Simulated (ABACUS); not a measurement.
# SiC (Moissanite 3C) (F-43m) in ABACUS: further runs

The runs below take SiC (Moissanite 3C) through single point, relaxation of cell and atoms, with LDA-PW92, AM05.

Everything below comes from runs of ABACUS 3.10.1. Logs are shortened: lines on timing, memory, paths and dates and some standing lists are left out, and cuts for length are marked.

**Measured values to compare with.**

“Insight into the structural, elastic and electronic properties of a new orthorhombic 6O-SiC polytype”, 2020, pmc:7200658 quotes, for a bulk crystal of SiC: band gap 2.4 eV (indirect).

The runs below are set against these values where they give the same quantity.

### 1 Starting point

Symmetry: F-43m, No. 216, cubic system. The conventional cell has a = 4.358 Å, b = 4.358 Å, c = 4.358 Å, α = 90.00°, β = 90.00°, γ = 90.00°. Si (site symmetry -43m) is surrounded by 4 C at 1.89 Å. Around C (site symmetry -43m) lie 4 Si at 1.89 Å.

### 2 Single point, LDA-PW92

INPUT reads:

```
INPUT_PARAMETERS
suffix              SiC
calculation         scf
basis_type          pw
pseudo_dir          ./
symmetry            1
dft_functional      LDA_X+LDA_C_PW
ecutwfc             82
pseudo_rcut         10
nspin               1
nbands              14
ks_solver           dav
smearing_method     fd
smearing_sigma      0.00367493
scf_thr             1e-08
scf_nmax            100
mixing_type         broyden
mixing_beta         0.7
cal_force           1
cal_stress          1
out_chg             1
out_pot             2
out_elf             1
```

STRU reads:

```
ATOMIC_SPECIES
Si 28.0850 Si.upf
C 12.0110 C.upf

LATTICE_CONSTANT
1.8897261246

LATTICE_VECTORS
0.0000000000 2.1790000000 2.1790000000
2.1790000000 0.0000000000 2.1790000000
2.1790000000 2.1790000000 0.0000000000

ATOMIC_POSITIONS
Direct

Si
0.0
1
0.0000000000 0.0000000000 0.0000000000 1 1 1

C
0.0
1
0.7500000000 0.7500000000 0.7500000000 1 1 1
```

KPT reads:

```
K_POINTS
0
Gamma
8 8 8 0 0 0
```

Potentials or basis: PseudoDojo NC SR 0.4.1 LDA stringent, plane waves.

Launch:

```bash
$ OMP_NUM_THREADS=1 mpirun -np 4 abacus > log
```

running log:

```text
ABACUS v3.10.1

               Atomic-orbital Based Ab-initio Computation at UStc

 ------------------------------------------------------------------------------------

 READING GENERAL INFORMATION
                           global_out_dir = OUT.SiC/
                           global_in_card = INPUT
                               pseudo_dir = ./
                              orbital_dir =
                                    DSIZE = 4
                                    GSIZE = 1

 READING UNITCELL INFORMATION
                                    ntype = 2
                  lattice constant (Bohr) = 1.88973
              lattice constant (Angstrom) = 1

 READING ATOM TYPE 1
                               atom label = Si
                      L=0, number of zeta = 1
                      L=1, number of zeta = 1
                      L=2, number of zeta = 1
             number of atom for this type = 1

 READING ATOM TYPE 2
                               atom label = C
                      L=0, number of zeta = 1
                      L=1, number of zeta = 1
                      L=2, number of zeta = 1
             number of atom for this type = 1

                        TOTAL ATOM NUMBER = 2
DIRECT COORDINATES
    atom                   x                   y                   z     mag                  vx                  vy                  vz
taud_Si1            0.0000000000        0.0000000000        0.0000000000  0.0000        0.0000000000        0.0000000000        0.0000000000
taud_C1            0.7500000000        0.7500000000        0.7500000000  0.0000        0.0000000000        0.0000000000        0.0000000000

                          Volume (Bohr^3) = 139.636
                             Volume (A^3) = 20.6919

 Lattice vectors: (Cartesian coordinate: in unit of a_0)
                   +0              +2.179              +2.179
               +2.179                  +0              +2.179
               +2.179              +2.179                  +0
 Reciprocal vectors: (Cartesian coordinate: in unit of 2 pi/a_0)
            -0.229463           +0.229463           +0.229463
            +0.229463           -0.229463           +0.229463
            +0.229463           +0.229463           -0.229463
 The esolver type has been set to : ksdft_pw

                PAO radial cut off (Bohr) = 10

 Read in pseudopotential file is Si.upf
                     pseudopotential type = NC
          exchange-correlation functional = SLAPWNOGXNOGC
                 nonlocal core correction = 1
                        valence electrons = 4
                                     lmax = 2
                           number of zeta = 2
                     number of projectors = 6
                           L of projector = 0
                           L of projector = 0
                           L of projector = 1
                           L of projector = 1
                           L of projector = 2
                           L of projector = 2
 XC functional updated to : LDA_X+LDA_C_PW
          exchange-correlation functional = LDA_X+LDA_C_PW
                PAO radial cut off (Bohr) = 10

 Read in pseudopotential file is C.upf
                     pseudopotential type = NC
          exchange-correlation functional = SLAPWNOGXNOGC
                 nonlocal core correction = 1
                        valence electrons = 4
                                     lmax = 1
                           number of zeta = 2
                     number of projectors = 4
                           L of projector = 0
                           L of projector = 0
                           L of projector = 1
                           L of projector = 1
 XC functional updated to : LDA_X+LDA_C_PW
          exchange-correlation functional = LDA_X+LDA_C_PW
     initial pseudo atomic orbital number = 8

 SETUP THE ELECTRONS NUMBER
            electron number of element Si = 4
      total electron number of element Si = 4
             electron number of element C = 4
       total electron number of element C = 4
            AUTOSET number of electrons:  = 8
                           occupied bands = 4
                                   NBANDS = 14
                                   NLOCAL = 18

 SETUP THE PLANE WAVE BASIS
 energy cutoff for charge/potential (unit:Ry) = 328
            fft grid for charge/potential = [ 36, 36, 36 ]
                        fft grid division = [ 1, 1, 1 ]
        big fft grid for charge/potential = [ 36, 36, 36 ]
                                     nbxx = 11664
[... 67 lines left out ...]
                                       S6 = 0
               POINT GROUP IN SPACE GROUP = T_d

 SETUP K-POINTS
                                    nspin = 1
                   Input type of k points = Monkhorst-Pack(Gamma)
                                   nkstot = 512
                       right hand lattice = 1
(for reciprocal lattice: )
                             BRAVAIS TYPE = 2
                     BRAVAIS LATTICE NAME = 02. Cubic I (body-centered)
                                    ibrav = 2
                       right hand lattice = 1
(for k-lattice: )
                             BRAVAIS TYPE = 2
                     BRAVAIS LATTICE NAME = 02. Cubic I (body-centered)
                                    ibrav = 2
                       right hand lattice = 1
                        ROTATION MATRICES = 48
                               nkstot_ibz = 29
K-POINTS REDUCTION ACCORDING TO SYMMETRY
     IBZ    DIRECT_X    DIRECT_Y    DIRECT_Z  WEIGHT  ibz2bz
       1  0.00000000  0.00000000  0.00000000  0.0020       0
       2  0.12500000  0.12500000  0.12500000  0.0156       1
       3  0.25000000  0.25000000  0.25000000  0.0156       2
       4  0.37500000  0.37500000  0.37500000  0.0156       3
       5  0.50000000  0.50000000  0.50000000  0.0078       4
       6  0.12500000  0.12500000  0.00000000  0.0117       9
[... 21 lines left out ...]
      28 -0.12500000  0.50000000  0.37500000  0.0234     101
      29  0.50000000  0.25000000 -0.25000000  0.0117     166

                               nkstot now = 29
[... K-POINTS DIRECT COORDINATES: 29 rows ...]

           k-point number in this process = 29
       minimum distributed K point number = 29
[... stars of the k points ...]

[... K-POINTS CARTESIAN COORDINATES: 29 rows ...]

[... K-POINTS DIRECT COORDINATES: 29 rows ...]

 SETUP PLANE WAVES FOR WAVE FUNCTIONS
     energy cutoff for wavefunc (unit:Ry) = 82
              fft grid for wave functions = [ 36, 36, 36 ]
                    number of plane waves = 2421
                         number of sticks = 241

 PARALLEL PW FOR WAVE FUNCTIONS
     PROC   COLUMNS(POT)             PW
        1             60            605
        2             60            605
        3             60            605
        4             61            606
 --------------- sum -------------------
        4            241           2421

 SETUP NONLOCAL PSEUDOPOTENTIALS IN PLANE WAVE BASIS
 Si non-local projectors:
 projector 1 L=0
 projector 2 L=0
 projector 3 L=1
 projector 4 L=1
 projector 5 L=2
 projector 6 L=2
 C non-local projectors:
 projector 1 L=0
 projector 2 L=0
 projector 3 L=1
 projector 4 L=1
      TOTAL NUMBER OF NONLOCAL PROJECTORS = 26

 Init Non-Local PseudoPotential table :
 Init Non-Local-Pseudopotential done.

                                     npwx = 447

 Make real space PAO into reciprocal space.
       max mesh points in Pseudopotential = 1001
     dq(describe PAO in reciprocal space) = 0.01
                                    max q = 1091

 number of pseudo atomic orbitals for Si is 2
WARNING: norm of atomic wavefunction # 2 of atomic type Si is 0.999862, renormalized

 number of pseudo atomic orbitals for C is 2
WARNING: norm of atomic wavefunction # 2 of atomic type C is 0.999991, renormalized

 -------------------------------------------
 SELF-CONSISTENT
 -------------------------------------------
                                 init_chg = atomic

 PW ALGORITHM --------------- ION=   1  ELEC=   1--------------------------------

 Density error is 0.452624756988
                          Error Threshold = 0.01
----------------------------------------------------------
     Energy           Rydberg                 eV
----------------------------------------------------------
 E_KohnSham     -20.4868493770       -278.7378855954
 E_Harris       -19.3947284669       -263.8788183130
 E_Fermi        0.6929128874         9.4275634861
----------------------------------------------------------
[... 51 lines left out ...]
 Density error is 3.80610868837e-09
                          Error Threshold = 7.26266174961e-09
----------------------------------------------------------
     Energy           Rydberg                 eV
----------------------------------------------------------
 E_KohnSham     -20.6331822829       -280.7288469197
 E_KS(sigma->0) -20.6331822817       -280.7288469033
 E_Harris       -20.6332412120       -280.7296486922
 E_band         1.9903668659         27.0803304861
 E_one_elec     5.5431790846         75.4188205847
 E_Hartree      2.3110378613         31.4432832079
 E_xc           -7.5561774569        -102.8070685123
 E_Ewald        -20.9312217695       -284.7838821670
 E_entropy(-TS) -0.0000000024        -0.0000000330
 E_descf        0.0000000000         0.0000000000
 E_exx          0.0000000000         0.0000000000
 E_Fermi        0.7293386220         9.9231610300
----------------------------------------------------------

 charge density convergence is achieved
 final etot is -280.72884692 eV
 EFERMI = 9.92316103 eV
The vacuum level is 7.1673836632 eV

 STATE ENERGY(eV) AND OCCUPATIONS    NSPIN == 1
 1/29 kpoint (Cartesian) = 0.0000 0.0000 0.0000 (447 pws)
       1       -6.07105     0.00390625
       2        9.25339     0.00390624
       3        9.25339     0.00390624
       4        9.25339     0.00390624
       5        15.5401    6.35655e-52
       6        16.4565    6.97438e-60
       7        16.4565    6.97438e-60
       8        16.4565    6.97438e-60
       9        23.7514        0.00000
      10        23.7514        0.00000
      11        25.3877        0.00000
      12        26.4083        0.00000
      13        26.4083        0.00000
      14        26.4083        0.00000
[... 66 lines left out ...]
       1       -5.66353      0.0234375
       2        8.16285      0.0234375
       3        8.55194      0.0234375
       4        8.55194      0.0234375
       5        15.3457    1.86492e-49
       6        16.4644    3.57590e-59
       7        17.5078    3.09151e-68
       8        17.5078    3.09151e-68
       9        20.7020        0.00000
      10        24.2048        0.00000
      11        26.9242        0.00000
      12        27.2268        0.00000
      13        27.2268        0.00000
      14        28.7252        0.00000

[... levels at 23 further k points ...]

------------------------------------------------------------------------------------------
 TOTAL-FORCE (eV/Angstrom)
------------------------------------------------------------------------------------------
                       Si1         0.0000000000         0.0000000000         0.0000000000
                        C1         0.0000000000         0.0000000000         0.0000000000
------------------------------------------------------------------------------------------

----------------------------------------------------------------
 TOTAL-STRESS (KBAR)
----------------------------------------------------------------
       -49.5886268093        -0.0000000000         0.0000000000
        -0.0000000000       -49.5886268093         0.0000000000
        -0.0000000000         0.0000000000       -49.5886268093
----------------------------------------------------------------
 TOTAL-PRESSURE: -49.588627 KBAR

 --------------------------------------------
 !FINAL_ETOT_IS -280.7288469197431482 eV
 --------------------------------------------
```

It took 2.3 s on 4 MPI ranks of AMD EPYC 9R45 (Zen 5), shared host; peak memory 0.2 GiB.

What came out:

```yaml
Free_energy: -280.7288 eV
Pressure: -5.0 GPa
Band_gap_on_the_k_mesh: 1.33 eV, indirect (least direct gap 4.53 eV)
```

Levels at points of the mesh, in eV from the valence-band top:
```
           k point  band 1  band 2  band 3  band 4  band 5  band 6  band 7  band 8  band 9
(0.00, 0.00, 0.00)  -15.32    0.00    0.00    0.00    6.29    7.20    7.20    7.20   14.50
(0.50, 0.50, 0.50)  -11.71   -8.56   -1.06   -1.06    5.39    7.15    7.15    9.93   15.93
(0.50, 0.50, 0.00)  -10.22   -7.82   -3.20   -3.20    1.33    4.20   13.81   13.81   14.55
```

### 3 Relaxation of cell and atoms, LDA-PW92

Changes to INPUT since step 2:

```diff
@@ -2,3 +2,3 @@
 suffix              SiC
-calculation         scf
+calculation         cell-relax
 basis_type          pw
@@ -10,3 +10,3 @@
 nspin               1
-nbands              14
+nbands              8
 ks_solver           dav
@@ -20,4 +20,7 @@
 cal_stress          1
-out_chg             1
-out_pot             2
-out_elf             1
+relax_nmax          60
+force_thr_ev        0.005
+relax_method        cg
+out_stru            1
+stress_thr          0.2
+kpar                4
```

Changes to STRU since step 2:

```diff
@@ -13,3 +13,3 @@
 ATOMIC_POSITIONS
-Direct
+Cartesian
 
@@ -23,2 +23,2 @@
 1
-0.7500000000 0.7500000000 0.7500000000 1 1 1
+3.2685000000 3.2685000000 3.2685000000 1 1 1
```

KPT is that of step 2.

Potentials or basis: PseudoDojo NC SR 0.4.1 LDA stringent, plane waves.

Launch:

```bash
$ OMP_NUM_THREADS=1 mpirun -np 4 abacus > log
```

Run time: 4.1 s. Hardware: 4 MPI ranks of AMD EPYC 9R45 (Zen 5), shared host; peak memory 0.36 GiB.

Results (log left out):

* Free energy: -280.7361 eV
* Relaxed volume: 10.11 Å³/atom
* Relaxed cell: a = 3.058 Å, b = 3.058 Å, c = 3.058 Å, α = 60.00°, β = 60.00°, γ = 60.00°
* Space group after relaxing (to 0.05 Å): F-43m (No. 216)
* Energy gained by relaxing: 3.6 meV/atom
* Ionic steps: 4
* Pressure after relaxing: 0.0 GPa
* Band gap on the k mesh: 1.31 eV, indirect (least direct gap 4.55 eV)

Step by step:
```tsv
step	energy change (eV)	largest force (eV/Å)	pressure (GPa)	volume (Å³)
1	0.0000	0.0000	-4.96	20.69
2	0.0025	0.0000	6.22	19.71
3	-0.0073	0.0000	-0.03	20.23
4	-0.0073	0.0000	0.00	20.23
```

Final structure:
```
CELL_PARAMETERS angstrom
0.00000 2.16266 2.16266
2.16266 0.00000 2.16266
2.16266 2.16266 0.00000
ATOMIC_POSITIONS crystal
Si 0.00000 0.00000 0.00000
C 0.75000 0.75000 0.75000
```

Levels at points of the mesh, in eV from the valence-band top:
```tsv
k point	band 2	band 3	band 4	band 5
(0.00, 0.00, 0.00)	0.00	0.00	0.00	6.55
(0.50, 0.50, 0.50)	-8.69	-1.06	-1.06	5.59
(0.50, 0.50, 0.00)	-7.90	-3.24	-3.24	1.31
```

A k mesh can miss the band edges. Zero-point motion and thermal expansion aren't in these numbers.

### 4 Single point, AM05

INPUT reads:

```
INPUT_PARAMETERS
suffix              SiC
calculation         scf
basis_type          pw
pseudo_dir          ./
latname             fcc
symmetry            1
dft_functional      GGA_X_AM05+GGA_C_AM05
ecutwfc             82
pseudo_rcut         10
nspin               1
nbands              14
ks_solver           dav
smearing_method     fd
smearing_sigma      0.00367493
scf_thr             1e-08
scf_nmax            100
mixing_type         broyden
mixing_beta         0.7
cal_force           1
cal_stress          1
out_chg             1
kpar                4
```

STRU reads:

```
ATOMIC_SPECIES
Si 28.0850 Si.upf
C 12.0110 C.upf

LATTICE_CONSTANT
8.2354264511

ATOMIC_POSITIONS
Direct

Si
0.0
1
0.0000000000 0.0000000000 0.0000000000 1 1 1

C
0.0
1
0.2500000000 0.2500000000 0.2500000000 1 1 1
```

KPT is that of step 3.

Potentials or basis: PseudoDojo NC SR 0.4.1 PBEsol standard, plane waves.

Launch:

```bash
$ OMP_NUM_THREADS=1 mpirun -np 4 abacus > log
```

Run time: 2.3 s. Hardware: 4 MPI ranks of Intel Xeon 6975P-C (Granite Rapids), shared host; peak memory 0.28 GiB.

It converged, with:

```
Free energy            : -278.5748 eV
Pressure               : -0.7 GPa
Band gap on the k mesh : 1.22 eV, indirect (least direct gap 4.45 eV)
```

Levels at points of the mesh, in eV from the valence-band top:
```csv
k point,band 1,band 2,band 3,band 4,band 5,band 6,band 7,band 8,band 9
"(0.00, 0.00, 0.00)",-15.45,0.00,0.00,0.00,6.17,7.21,7.21,7.21,14.44
"(0.50, 0.50, 0.50)",-11.84,-8.62,-1.06,-1.06,5.36,7.12,7.12,9.92,16.04
"(0.50, 0.50, 0.00)",-10.38,-7.86,-3.23,-3.23,1.22,4.21,13.91,13.91,14.70
```

Caveat: the potentials were made for another functional, which shifts forces and pressure.

[end of part 1 of 2]
